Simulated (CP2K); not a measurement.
**SiO2 in CP2K: the effect of functional**

The system is SiO2.

```xyz
12
Lattice="6.9333 0.0000 0.0000 -5.1616 4.6291 0.0000 -2.3663 -1.7479 6.2782" Properties=species:S:1:pos:R:3 pbc="T T T"
Si   -3.7402    4.0850    0.2610
Si    3.1455   -1.2039    6.0172
Si   -3.8756    1.4833    4.6787
Si    3.2810    1.3978    1.5995
O     1.6046    4.1925    0.0000
O     3.0022    1.0040    3.1391
O    -5.3749    1.8365    5.1825
O     4.6330    0.6598    1.0957
O    -3.4787    3.0044    1.4445
O    -2.9323    2.7952    4.8337
O    -3.2755    0.2730    5.5797
O     2.0261    0.8975    0.6985
```

Alike in all runs:

```yaml
Program: CP2K 2026.2
Task: single point
Potentials_or_basis: POTENTIAL_UZH Si GTH-PBE-q4, O GTH-PBE-q6; DZVP-MOLOPT-PBE-GTH basis
Density_cutoff: 11565 eV
k_mesh: 5 × 5 × 5
Occupations: fermi-dirac, width 0.05 eV
Spin: no spin polarisation
```

```csv
functional,gap on the mesh (eV),pressure (GPa)
LDA,6.35,2.2
PBEsol,6.46,2.6
vdW-DF-cx,6.46,2.2
OLYP,?,?
BEEF-vdW,6.52,1.0
TASK,8.31,2.3
```

Problem. What does the run with functional OLYP give?

Solution. gap on the mesh 6.72 eV; pressure 1.7 GPa.

Caveats: the potentials were made for another functional, which shifts forces and pressure; an odd mesh through Γ misses points on the zone boundary, where band edges often lie; the basis of atomic orbitals isn't converged, which shifts pressures, moduli and gaps.

Runs at the PBE level aren't shown here.

Wall time of the runs with 12 atoms in the input: LDA single point, 63 s; PBEsol single point, 74 s; vdW-DF-cx single point, 90 s; BEEF-vdW single point, 99 s; OLYP single point, 2 min; TASK single point, 2.4 min. They ran on 2 MPI ranks of Arm Neoverse V1. Launch command: `OMP_NUM_THREADS=1 mpirun -n 2 cp2k.psmp -i sio2_scf.inp -o sio2_scf.out`. This isn't a like-for-like benchmark. The hosts were shared, so the times are rough.
